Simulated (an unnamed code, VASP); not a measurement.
**CuO: VASP beside the unnamed code**

The input INCAR:

```
SYSTEM = CuO
  PREC = Accurate
  ENCUT = 520
  EDIFF = 1E-6
  ISMEAR = 0
  SIGMA = 0.02
  LREAL = .False.
  LASPH = .True.
  NELM = 80
  ALGO = Normal
  ISIF = 2
  LWAVE = .False.
  LCHARG = .False.
  GGA = PE
  NBANDS = 25
```

File KPOINTS:

```
regular mesh
0
Gamma
  8 8 5
  0 0 0
```

The input POSCAR:

```
CuO
1.0
    2.3420000000     -1.7115000000      0.0000000000
    2.3420000000      1.7115000000      0.0000000000
   -0.8500605740      0.0000000000      5.0580666287
Cu O
2 2
Direct
    0.0000000000      0.5000000000      0.0000000000
    0.5000000000      0.0000000000      0.5000000000
    0.5816000000      0.4184000000      0.2500000000
    0.4184000000      0.5816000000      0.7500000000
```

Input for the unnamed code:

```yaml
crystal:
  lattice:
    - [2.342, -1.7115, 0.0]
    - [2.342, 1.7115, 0.0]
    - [-0.850060574, 0.0, 5.0580666287]
  atoms:
    - { symbol: Cu, position: [0.0, 0.5, 0.0] }
    - { symbol: Cu, position: [0.5, 0.0, 0.5] }
    - { symbol: O, position: [0.5816, 0.4184, 0.25] }
    - { symbol: O, position: [0.4184, 0.5816, 0.75] }
scf:
  occupations: { method: gaussian, width: 0.02 }
output:
  forces: true
  stress: true
hamiltonian:
  xc: pbe
kpoints:
  mp_grid: { grid: [8, 8, 5] }
```

Alike in both runs: task single point; functional PBE; k mesh 8 × 8 × 5; occupations gaussian, width 0.02 eV; no spin polarisation.

```csv
,VASP,unnamed code
version,VASP 6.6.1,unnamed code
potentials or method,"VASP PAW PBE potentials, release 64 (Cu, O)","scalar-relativistic, plane waves, PAW"
plane-wave cutoff (eV),520,420
valence electrons in the cell,34,50
```

The unnamed code gave:

```
pressure (GPa)                                  : 5.7
largest component of the traceless stress (GPa) : 1.34
rms of the force components (eV/Å)              : 0.108
```

Question: Estimate VASP's values.

Answer: Pressure (GPa): 6.4; largest component of the traceless stress (GPa): 1.14; rms of the force components (eV/Å): 0.090.

Atom by atom the forces differ by 0.018 eV/Å (rms over components). The two sets of potentials don't hold the same shells in valence.

Caveats: the run has no spin polarisation; semilocal functionals often make such compounds metallic where correlation or magnetic order opens a gap, which also shifts bond lengths. With open d or f shells a metallic result of PBE can be an artefact of self-interaction; +U or a hybrid may open a gap.

Cost of the runs:

|  | VASP | unnamed code |
| --- | --- | --- |
| wall time | not given | 1.2 s |
| run on | 1 core | 2 threads |
| processor | Intel Xeon 6975P-C (Granite Rapids) | AMD EPYC 9R45 (Zen 5) |
| launch command | `mpirun -np 1 vasp_std > vasp.out` | `dft run input.yaml --threads 2 --pin off --max-ram 6144MiB --backend cpu --events-out ev --progress --plain --runs-dir out` |

Each time is that of a single run on a host shared with other jobs, which can slow it. A time includes anything else that the run computed. The unnamed code was a development build. These times show the scale of the cost.
